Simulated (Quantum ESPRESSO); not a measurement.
**MnPt3: band structure with PBEsol**

Crystal: MnPt3.

```
Pt Mn
1.0
     3.90000    0.00000    0.00000
     0.00000    3.90000    0.00000
     0.00000    0.00000    3.90000
Pt Mn
3 1
Cartesian
  1.9500 1.9500 0.0000
  1.9500 0.0000 1.9500
  0.0000 1.9500 1.9500
  0.0000 0.0000 0.0000
```

```json
{
  "Program": "Quantum ESPRESSO 7.5",
  "Task": "band structure",
  "Functional": "PBEsol",
  "Potentials or basis": "GBRV 1.5 PBEsol",
  "Cutoff": "612 eV",
  "Density cutoff": "4898 eV",
  "k mesh": "7 × 7 × 7",
  "Occupations": "fermi-dirac, width 0.05 eV",
  "Spin": "collinear spin, ferromagnetic start",
  "Starting moments": "[0.0, 0.0, 0.0, 4.0] μB",
  "Mixing beta": "0.3",
  "Most SCF iterations": "120",
  "SCF threshold": "8e-10 Ry"
}
```

| Property | Result |
| --- | --- |
| Pressure | -5.7 GPa |
| Band gap on the k mesh | none (metal or under the smearing width) |
| Net moment | 4.22 μB per cell |
| Absolute moment | 4.45 μB per cell |
| Site moments | Pt +0.15; Mn +3.75 μB |
| Valence electrons inside the program's atomic spheres | Pt 14.03; Mn 13.68 |

Levels at the corners of the path, in eV from the Fermi level:
Spin up:
```csv
point,band 31,band 32,band 33,band 34,band 35,band 36
Γ,0.09,0.54,0.54,0.54,1.68,1.68
X,-1.82,-1.15,-0.80,-0.23,0.54,7.49
M,-1.67,-1.67,-1.56,0.69,1.51,1.92
Γ,0.09,0.54,0.54,0.54,1.68,1.68
R,-0.46,-0.41,-0.39,-0.39,0.10,0.10
X,-1.82,-1.15,-0.80,-0.23,0.54,7.49
M,-1.67,-1.67,-1.56,0.69,1.51,1.92
R,-0.46,-0.41,-0.39,-0.39,0.10,0.10
```
Spin down:
| point | band 27 | band 28 | band 29 | band 30 | band 31 | band 32 |
| --- | --- | --- | --- | --- | --- | --- |
| Γ | 0.68 | 0.68 | 0.68 | 1.91 | 1.91 | 1.91 |
| X | -1.97 | -1.83 | -0.69 | 0.69 | 0.93 | 0.93 |
| M | -2.44 | -1.63 | -1.46 | -1.22 | 1.26 | 1.26 |
| Γ | 0.68 | 0.68 | 0.68 | 1.91 | 1.91 | 1.91 |
| R | -0.38 | -0.38 | -0.38 | 0.23 | 0.23 | 0.23 |
| X | -1.97 | -1.83 | -0.69 | 0.69 | 0.93 | 0.93 |
| M | -2.44 | -1.63 | -1.46 | -1.22 | 1.26 | 1.26 |
| R | -0.38 | -0.38 | -0.38 | 0.23 | 0.23 | 0.23 |

Wall time 2.4 min on 2 MPI ranks on Intel(R) Xeon(R) Processor @ 2.70GHz (shared host), peak memory 0.36 GiB a rank.

Caveat: spin-orbit coupling is left out, which moves the levels of the heavy elements.
